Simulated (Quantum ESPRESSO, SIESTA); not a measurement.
Given: the input of a run of SIESTA 5.4.2 on NbRu. The cell comes from a database or a generator and needn't be the stable form of this composition.

Contents of NbRu.fdf:

```
SystemName                      NbRu
SystemLabel                     NbRu
NumberOfSpecies                 2
NumberOfAtoms                   2
%block ChemicalSpeciesLabel
  1  44 Ru
  2  41 Nb
%endblock ChemicalSpeciesLabel

LatticeConstant                 1.0 Ang
%block LatticeVectors
     2.3289332520    -1.6371250000     0.0000000000
     2.3289332520     1.6371250000     0.0000000000
    -0.0144865691     0.0000000000     4.2370870204
%endblock LatticeVectors
AtomicCoordinatesFormat         Fractional
%block AtomicCoordinatesAndAtomicSpecies
     0.5000000000     0.5000000000     0.5000000000  1  Ru
     0.0000000000     0.0000000000     0.0000000000  2  Nb
%endblock AtomicCoordinatesAndAtomicSpecies

%block kgrid.MonkhorstPack
   10   0   0  0.0
    0  10   0  0.0
    0   0   6  0.0
%endblock kgrid.MonkhorstPack
XC.Functional                   GGA
XC.Authors                      PBEsol
PAO.BasisSize                   DZP
PAO.EnergyShift                 0.003 Ry
Mesh.Cutoff                     800 Ry
OccupationFunction              FD
ElectronicTemperature           0.05 eV
MaxSCFIterations                120
SCF.MustConverge                false
SCF.Mixer.Method                Pulay
SCF.Mixer.Weight                0.25
SCF.Mixer.History               8
SCF.DM.Tolerance                5.0e-05
SCF.H.Tolerance                 1.0e-03 eV
WriteForces                     true
Charge.Mulliken                 end
Charge.Hirshfeld                end
Charge.Voronoi                  end
SaveRho                         true
SaveElectrostaticPotential      true
%block PAO.Basis
  Ru 5
  n=4 0 2
    3.003 0.000
  n=5 0 2
    8.548 0.000
  n=4 1 2
    3.442 0.000
  n=5 1 1
    8.548
  n=4 2 2
    5.925 0.000
  Nb 5
  n=4 0 2
    3.366 0.000
  n=5 0 2
    9.113 0.000
  n=4 1 2
    3.905 0.000
  n=5 1 1
    9.113
  n=4 2 2
    7.312 0.000
%endblock PAO.Basis
```

Potentials or basis: PseudoDojo 0.4 standard (PBEsol files), converted to PSML, two zetas on semicore shells, DZP (energy shift 0.003 Ry; two zetas on semicore shells).

Launch:

```sh
$ siesta NbRu.fdf > NbRu.out 2>&1
```

What does the same run look like in Quantum ESPRESSO 7.5? Potentials or basis there: GBRV 1.5 PBEsol, cutoff 612 eV.

As run (cutoffs and basis follow the program's own potentials, and thresholds, step limits or extra output files can differ):

The input pw.in:

```
&CONTROL
  calculation = 'scf'
  prefix = 'pwscf'
  outdir = './tmp'
  pseudo_dir = './pseudo'
  tprnfor = .true.
  tstress = .true.
  disk_io = 'low'
/
&SYSTEM
  ibrav = 0
  celldm(1) = 8
  nat = 2
  ntyp = 2
  ecutwfc = 45
  ecutrho = 360
  nbnd = 22
  occupations = 'smearing'
  smearing = 'fd'
  degauss = 0.00367493
/
&ELECTRONS
  conv_thr = 4d-10
  electron_maxstep = 120
  mixing_beta = 0.5
/
ATOMIC_SPECIES
Ru   101.0700 ru_pbesol_v1.2.uspp.F.UPF
Nb    92.9064 nb_pbesol_v1.uspp.F.UPF
CELL_PARAMETERS alat
  0.5501307511018  -0.3867147352222   0.0000000000000
  0.5501307511018   0.3867147352222   0.0000000000000
 -0.0034219560106   0.0000000000000   1.0008667543453
ATOMIC_POSITIONS crystal
Ru     0.5000000000    0.5000000000    0.5000000000
Nb     0.0000000000    0.0000000000    0.0000000000
K_POINTS automatic
10 10 6 0 0 0
```

pp_density.in

```
&INPUTPP
  prefix = 'pwscf'
  outdir = './tmp'
  filplot = 'density.dat'
  plot_num = 0
/
&PLOT
  nfile = 1
  filepp(1) = 'density.dat'
  iflag = 3
  output_format = 6
  fileout = 'density.cube'
/
```

The input pp_potential.in:

```
&INPUTPP
  prefix = 'pwscf'
  outdir = './tmp'
  filplot = 'potential.dat'
  plot_num = 11
/
&PLOT
  nfile = 1
  filepp(1) = 'potential.dat'
  iflag = 3
  output_format = 6
  fileout = 'potential.cube'
/
```

Potentials or basis: GBRV 1.5 PBEsol.

The run is started by

```sh
$ OMP_NUM_THREADS=1 mpirun -n 2 pw.x -nk 2 -in pw.in > pw.out
$ OMP_NUM_THREADS=1 mpirun -n 1 pp.x -in pp_density.in > pp_density.out
$ OMP_NUM_THREADS=1 mpirun -n 1 pp.x -in pp_potential.in > pp_potential.out
```

Both were run:

|  | SIESTA | Quantum ESPRESSO |
| --- | --- | --- |
| Pressure | -7.8 GPa | -10.7 GPa |

Pressure is positive in compression.

Wall times with 2 atoms in the input: PBEsol single point in Quantum ESPRESSO, 33 s on 2 MPI ranks, on Arm Neoverse V2; time covers all that its run computed. The hosts were shared with other jobs, which can slow a run.
